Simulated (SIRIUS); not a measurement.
# NbRu (P4/mmm) in SIRIUS: reference runs

Reference runs on NbRu: the cell as given and a disturbed copy.

Program: SIRIUS 7.12.0. These are calculated values, not measurements. Logs are shortened: lines on timing, memory, paths and dates and some standing lists are left out, and cuts for length are marked. The log counts tension as positive stress, the text compression.

### 1 The structure

It takes space group P4/mmm (No. 123, tetragonal). The conventional cell has a = 3.000 Å, b = 3.000 Å, c = 3.380 Å, α = 90.00°, β = 90.00°, γ = 90.00°. Ru (site symmetry 4/mmm) has 8 Nb at 2.71 Å and 4 Ru at 3.00 Å as nearest neighbours. Nb (site symmetry 4/mmm) has 8 Ru at 2.71 Å and 4 Nb at 3.00 Å as nearest neighbours.

### 2 Single point, PBEsol

sirius.json

```json
{
  "control": {
    "processing_unit": "cpu",
    "std_evp_solver_name": "lapack",
    "gen_evp_solver_name": "lapack",
    "verbosity": 2,
    "print_forces": true,
    "ortho_rf": true,
    "use_second_variation": true,
    "rmt_max": 3.0,
    "num_bands_to_print": 24,
    "save_wf": true
  },
  "parameters": {
    "electronic_structure_method": "full_potential_lapwlo",
    "xc_functionals": ["XC_GGA_X_PBE_SOL", "XC_GGA_C_PBE_SOL"],
    "core_relativity": "dirac",
    "valence_relativity": "iora",
    "num_fv_states": 26,
    "smearing": "fermi_dirac",
    "smearing_width": 0.0018374661,
    "pw_cutoff": 20,
    "gk_cutoff": 3.56,
    "lmax_apw": 10,
    "lmax_rho": 8,
    "lmax_pot": 8,
    "num_mag_dims": 0,
    "auto_rmt": 0,
    "ngridk": [9, 9, 8],
    "shiftk": [0, 0, 0],
    "num_dft_iter": 80,
    "energy_tol": 1e-07,
    "density_tol": 1e-05,
    "use_symmetry": true
  },
  "settings": {"tol_ne": 1e-10},
  "iterative_solver": {"type": "exact"},
  "mixer": {"type": "anderson", "beta": 0.5, "max_history": 8},
  "unit_cell": {
    "lattice_vectors": [[5.6691783739, 0.0, 0.0], [0.0, 5.6691783739, 0.0], [0.0, 0.0, 6.3872743012]],
    "atom_types": ["Nb", "Ru"],
    "atom_files": {"Nb": "Nb.json", "Ru": "Ru.json"},
    "atoms": {"Nb": [[0.0, 0.0, 0.0]], "Ru": [[0.5, 0.5, 0.5]]}
  }
}
```

Nb.json

```json
{
  "name": "niobium",
  "symbol": "Nb",
  "number": 41,
  "mass": 92.90638,
  "rmin": 1e-06,
  "rmt": 2.47,
  "nrmt": 800,
  "rinf": 17.91,
  "core": "1s2s2p3s3p3d",
  "valence": [
    {"basis": [{"enu": 0.26, "dme": 0, "n": 0, "auto": 0}, {"enu": 0.26, "dme": 1, "n": 0, "auto": 0}]},
    {"l": 0, "n": 1, "basis": [{"enu": 0.36, "dme": 0, "n": 0, "auto": 0}]},
    {"l": 1, "n": 2, "basis": [{"enu": 0.36, "dme": 0, "n": 0, "auto": 0}]},
    {"l": 2, "n": 3, "basis": [{"enu": 0.36, "dme": 0, "n": 0, "auto": 0}]},
    {"l": 3, "n": 4, "basis": [{"enu": 0.36, "dme": 0, "n": 0, "auto": 0}]}
  ],
  "lo": [
    {"l": 0, "basis": [{"enu": 0.36, "dme": 0, "n": 0, "auto": 0}, {"enu": 0.36, "dme": 1, "n": 0, "auto": 0}]},
    {
      "l": 0,
      "basis": [{"enu": -1.6646, "dme": 0, "n": 4, "auto": 1}, {"enu": -1.6646, "dme": 1, "n": 4, "auto": 1}]
    },
    {
      "l": 0,
      "basis": [{"enu": -1.6646, "dme": 1, "n": 4, "auto": 1}, {"enu": 0.36, "dme": 0, "n": 0, "auto": 0}]
    },
    {"l": 0, "basis": [{"enu": 0.36, "dme": 0, "n": 0, "auto": 0}, {"enu": 2.9826, "dme": 0, "n": 0, "auto": 0}]},
    {"l": 1, "basis": [{"enu": 0.36, "dme": 0, "n": 0, "auto": 0}, {"enu": 0.36, "dme": 1, "n": 0, "auto": 0}]},
    {
      "l": 1,
      "basis": [{"enu": -0.7922, "dme": 0, "n": 4, "auto": 1}, {"enu": -0.7922, "dme": 1, "n": 4, "auto": 1}]
    },
    {
      "l": 1,
      "basis": [{"enu": -0.7922, "dme": 1, "n": 4, "auto": 1}, {"enu": 0.36, "dme": 0, "n": 0, "auto": 0}]
    },
    {"l": 1, "basis": [{"enu": 0.36, "dme": 0, "n": 0, "auto": 0}, {"enu": 3.3759, "dme": 0, "n": 0, "auto": 0}]},
    {"l": 2, "basis": [{"enu": 0.36, "dme": 0, "n": 0, "auto": 0}, {"enu": 0.36, "dme": 1, "n": 0, "auto": 0}]},
    {"l": 2, "basis": [{"enu": 0.36, "dme": 1, "n": 0, "auto": 0}, {"enu": 0.36, "dme": 2, "n": 0, "auto": 0}]},
    {"l": 2, "basis": [{"enu": 0.36, "dme": 0, "n": 0, "auto": 0}, {"enu": 2.917, "dme": 0, "n": 0, "auto": 0}]},
    {"l": 3, "basis": [{"enu": 0.36, "dme": 0, "n": 0, "auto": 0}, {"enu": 0.36, "dme": 1, "n": 0, "auto": 0}]},
    {"l": 3, "basis": [{"enu": 0.36, "dme": 0, "n": 0, "auto": 0}, {"enu": 3.212, "dme": 0, "n": 0, "auto": 0}]}
  ],
  "free_atom": [... radial grid and density of the free atom, the start of the SCF ...]
}
```

Ru.json

```json
{
  "name": "ruthenium",
  "symbol": "Ru",
  "number": 44,
  "mass": 101.07,
  "rmin": 1e-06,
  "rmt": 2.47,
  "nrmt": 800,
  "rinf": 16.17,
  "core": "1s2s2p3s3p3d",
  "valence": [
    {"basis": [{"enu": 0.26, "dme": 0, "n": 0, "auto": 0}, {"enu": 0.26, "dme": 1, "n": 0, "auto": 0}]},
    {"l": 0, "n": 1, "basis": [{"enu": 0.36, "dme": 0, "n": 0, "auto": 0}]},
    {"l": 1, "n": 2, "basis": [{"enu": 0.36, "dme": 0, "n": 0, "auto": 0}]},
    {"l": 2, "n": 3, "basis": [{"enu": 0.36, "dme": 0, "n": 0, "auto": 0}]},
    {"l": 3, "n": 4, "basis": [{"enu": 0.36, "dme": 0, "n": 0, "auto": 0}]}
  ],
  "lo": [
    {"l": 0, "basis": [{"enu": 0.36, "dme": 0, "n": 0, "auto": 0}, {"enu": 0.36, "dme": 1, "n": 0, "auto": 0}]},
    {
      "l": 0,
      "basis": [{"enu": -2.2755, "dme": 0, "n": 4, "auto": 1}, {"enu": -2.2755, "dme": 1, "n": 4, "auto": 1}]
    },
    {
      "l": 0,
      "basis": [{"enu": -2.2755, "dme": 1, "n": 4, "auto": 1}, {"enu": 0.36, "dme": 0, "n": 0, "auto": 0}]
    },
    {"l": 0, "basis": [{"enu": 0.36, "dme": 0, "n": 0, "auto": 0}, {"enu": 2.9826, "dme": 0, "n": 0, "auto": 0}]},
    {"l": 1, "basis": [{"enu": 0.36, "dme": 0, "n": 0, "auto": 0}, {"enu": 0.36, "dme": 1, "n": 0, "auto": 0}]},
    {
      "l": 1,
      "basis": [{"enu": -1.1822, "dme": 0, "n": 4, "auto": 1}, {"enu": -1.1822, "dme": 1, "n": 4, "auto": 1}]
    },
    {
      "l": 1,
      "basis": [{"enu": -1.1822, "dme": 1, "n": 4, "auto": 1}, {"enu": 0.36, "dme": 0, "n": 0, "auto": 0}]
    },
    {"l": 1, "basis": [{"enu": 0.36, "dme": 0, "n": 0, "auto": 0}, {"enu": 3.3759, "dme": 0, "n": 0, "auto": 0}]},
    {"l": 2, "basis": [{"enu": 0.36, "dme": 0, "n": 0, "auto": 0}, {"enu": 0.36, "dme": 1, "n": 0, "auto": 0}]},
    {"l": 2, "basis": [{"enu": 0.36, "dme": 1, "n": 0, "auto": 0}, {"enu": 0.36, "dme": 2, "n": 0, "auto": 0}]},
    {"l": 2, "basis": [{"enu": 0.36, "dme": 0, "n": 0, "auto": 0}, {"enu": 2.917, "dme": 0, "n": 0, "auto": 0}]},
    {"l": 3, "basis": [{"enu": 0.36, "dme": 0, "n": 0, "auto": 0}, {"enu": 0.36, "dme": 1, "n": 0, "auto": 0}]},
    {"l": 3, "basis": [{"enu": 0.36, "dme": 0, "n": 0, "auto": 0}, {"enu": 3.212, "dme": 0, "n": 0, "auto": 0}]}
  ],
  "free_atom": [... radial grid and density of the free atom, the start of the SCF ...]
}
```

sirius_start.json

```json
{
  "control": {
    "processing_unit": "cpu",
    "std_evp_solver_name": "lapack",
    "gen_evp_solver_name": "lapack",
    "verbosity": 1,
    "print_forces": false,
    "ortho_rf": true,
    "use_second_variation": true,
    "rmt_max": 3.0,
    "num_bands_to_print": 24,
    "save_wf": false
  },
  "parameters": {
    "electronic_structure_method": "full_potential_lapwlo",
    "xc_functionals": ["XC_LDA_X", "XC_LDA_C_PW"],
    "core_relativity": "dirac",
    "valence_relativity": "iora",
    "num_fv_states": 26,
    "smearing": "fermi_dirac",
    "smearing_width": 0.0055123983,
    "pw_cutoff": 20,
    "gk_cutoff": 2.85,
    "lmax_apw": 10,
    "lmax_rho": 8,
    "lmax_pot": 8,
    "num_mag_dims": 0,
    "auto_rmt": 0,
    "ngridk": [4, 4, 3],
    "shiftk": [0, 0, 0],
    "num_dft_iter": 30,
    "energy_tol": 0.01,
    "density_tol": 0.05,
    "use_symmetry": true
  },
  "settings": {"tol_ne": 1e-10},
  "iterative_solver": {"type": "exact"},
  "mixer": {"type": "anderson", "beta": 0.5, "max_history": 8},
  "unit_cell": {
    "lattice_vectors": [[5.6691783739, 0.0, 0.0], [0.0, 5.6691783739, 0.0], [0.0, 0.0, 6.3872743012]],
    "atom_types": ["Nb", "Ru"],
    "atom_files": {"Nb": "Nb.json", "Ru": "Ru.json"},
    "atoms": {"Nb": [[0.0, 0.0, 0.0]], "Ru": [[0.5, 0.5, 0.5]]}
  }
}
```

Potentials or basis: all-electron FP-LAPW, apw+lo standard.

The run is started by

```console
OMP_NUM_THREADS=1 sirius.scf --input=sirius_start.json --output=start.json
OMP_NUM_THREADS=1 sirius.scf --input=sirius.json --output=output.json --task=1
```

The program printed:

```text
[info] SIRIUS version : 7.12.0
[info] number of MPI ranks           : 1
[info] MPI grid                      : 1 1
[info] maximum number of OMP threads : 1
[fft] FFT context for density and potential
[fft] =====================================
[fft]   plane wave cutoff                     : 20
[fft]   grid size                             : 40 40 45   total : 72000
[fft]   grid limits                           : -19 20   -19 20   -22 22
[fft]   number of G-vectors within the cutoff : 27729
[fft]   number of G-shells                    : 2059
[fft] FFT context for coarse grid
[fft] =====================================
[fft]   plane wave cutoff                     : 7.12
[fft]   grid size                             : 15 15 18   total : 4050
[fft]   grid limits                           : -7 7   -7 7   -8 9
[fft]   number of G-vectors within the cutoff : 1263
[fft]   number of G-shells                    : 125
[unit cell] lattice vectors
[unit cell]   a1 :       5.6691783739      0.0000000000      0.0000000000
[unit cell]   a2 :       0.0000000000      5.6691783739      0.0000000000
[unit cell]   a3 :       0.0000000000      0.0000000000      6.3872743012
[unit cell] reciprocal lattice vectors
[unit cell]   b1 :       1.1083061588      0.0000000000      0.0000000000
[unit cell]   b2 :       0.0000000000      1.1083061588      0.0000000000
[unit cell]   b3 :       0.0000000000      0.0000000000      0.9837036913
[unit cell] unit cell volume :       205.28433533 [a.u.^3]
[unit cell] 1/sqrt(omega)    :         0.06979464
[unit cell] MT volume        :       126.24362739 (61.50%)
[unit cell] IT volume        :        79.04070793 (38.50%)
[unit cell] number of atom types : 2
[unit cell] type id : 0 symbol : Nb mt_radius :   2.470000 num_atoms : 1
[unit cell] type id : 1 symbol : Ru mt_radius :   2.470000 num_atoms : 1
[unit cell] total number of atoms : 2
[unit cell] number of symmetry classes : 2
[unit cell] atom id  type id  class id             position                      vector_field
[unit cell] ------------------------------------------------------------------------------------------
[unit cell]      0        0        0      0.00000   0.00000   0.00000      0.00000   0.00000   0.00000
[unit cell]      1        1        1      0.50000   0.50000   0.50000      0.00000   0.00000   0.00000
[unit cell] atom id         position (Cartesian, a.u.)
[unit cell] ---------------------------------------------
[unit cell]      0       0.000000    0.000000    0.000000
[unit cell]      1       2.834589    2.834589    3.193637
[unit cell] class id : 0 atom id : 0
[... 420 lines left out ...]
[diagonalize] ik:   74   -2.195534   -1.582614   -1.100209   -1.100154   -1.098688   -0.717083   -0.716951   -0.707976    0.324201    0.326839    0.347962    0.353145    0.355039    0.358594    0.458736    0.493852    0.559881    0.598115    0.760209    0.806858    0.833837    0.850373    0.893604    0.902231
[generate_core_charge_density] atom class : 0
[generate_core_charge_density]   n,l,k : 1 0 1  energy :        -689.90615093
[generate_core_charge_density]   n,l,k : 2 0 1  energy :         -96.02423720
[generate_core_charge_density]   n,l,k : 2 1 1  energy :         -88.09446310
[generate_core_charge_density]   n,l,k : 2 1 2  energy :         -84.57804784
[generate_core_charge_density]   n,l,k : 3 0 1  energy :         -15.55490086
[generate_core_charge_density]   n,l,k : 3 1 1  energy :         -12.57018050
[generate_core_charge_density]   n,l,k : 3 1 2  energy :         -12.00015431
[generate_core_charge_density]   n,l,k : 3 2 2  energy :          -6.72576986
[generate_core_charge_density]   n,l,k : 3 2 3  energy :          -6.61957824
[generate_core_charge_density] atom class : 1
[generate_core_charge_density]   n,l,k : 1 0 1  energy :        -804.69588030
[... 35 lines left out ...]
[find] valence_eval_sum               :     -13.61760612
[find] core_eval_sum                  :   -4944.15430175
[find] kinetic energy                 :    8663.94955918
[find] enuc                           :  -10115.78414087
[find] <rho|V^{XC}>                   :    -326.53282931
[find] <rho|E^{XC}>                   :    -248.54291537
[find] <mag|B^{XC}>                   :       0.00000000
[find] <rho|V^{H}>                    :  -13295.18863775
[find] smearing (-TS)                 :      -0.00092722
[find] SCF correction                 :       0.00004273
[find] Total energy                   :   -8347.97177319 (Ha),  -16695.94354639 (Ry)
[find] Free energy (E-TS)             :   -8347.97270041 (Ha),  -16695.94540082 (Ry)
[find] band gap (eV)                  :       0.00000000
[find] Efermi                         :       0.46981180
[find] iteration : 9, RMS (target) : 9.4115e-06 (1.0000e-05) , energy difference (target) : -6.4038e-08 (1.0000e-07)
[find] converged after 10 SCF iterations!
[find] Charges and magnetic moments
[find] --------------------------------------------------------------------------------
[find] atom      charge    core leakage
[find] --------------------------------------------------------------------------------
[find]    0   38.977914    2.523626e-06
[find]    1   42.764578    1.085712e-07
[find] total core leakage    : 2.63219673e-06
[find] interstitial charge   : 3.257502
[find] total charge          : 84.999994
[find] Energy
[find] --------------------------------------------------------------------------------
[find] valence_eval_sum               :     -13.61760612
[find] core_eval_sum                  :   -4944.15430175
[find] kinetic energy                 :    8663.94955918
[find] enuc                           :  -10115.78414087
[find] <rho|V^{XC}>                   :    -326.53282931
[find] <rho|E^{XC}>                   :    -248.54291537
[find] <mag|B^{XC}>                   :       0.00000000
[find] <rho|V^{H}>                    :  -13295.18863775
[find] smearing (-TS)                 :      -0.00092722
[find] SCF correction                 :       0.00004273
[find] Total energy                   :   -8347.97177319 (Ha),  -16695.94354639 (Ry)
[find] Free energy (E-TS)             :   -8347.97270041 (Ha),  -16695.94540082 (Ry)
[find] band gap (eV)                  :       0.00000000
[find] Efermi                         :       0.46981180
[ground_state]
[ground_state] ==== total Forces in Ha/bohr =====
[ground_state] atom:    0, force:       0.0000000      0.0000000      0.0000000
[ground_state] atom:    1, force:       0.0000000      0.0000000      0.0000000
[ground_state] ==== contribution from density =====
[ground_state] atom:    0, force:       0.0000000      0.0000000      0.0000000
[ground_state] atom:    1, force:       0.0000000      0.0000000      0.0000000
[ground_state] ==== contribution from Hartree potential =====
[ground_state] atom:    0, force:       0.0000000      0.0000000      0.0000000
[ground_state] atom:    1, force:       0.0000000      0.0000000      0.0000000
[ground_state] ==== contribution from IBS =====
[ground_state] atom:    0, force:       0.0000000      0.0000000      0.0000000
[ground_state] atom:    1, force:       0.0000000      0.0000000      0.0000000
```

It took 86 s on 1 thread of Arm Neoverse V1, shared host; peak memory 0.48 GiB.

What came out:

* Free energy: -227159.9095 eV
* Band gap on the k mesh: none (metal or under the smearing width)
* All electrons inside the program's atomic spheres: Ru 42.76; Nb 38.98 (radii Nb 2.47, Ru 2.47 bohr)

(Continued in part 2 of 2.)
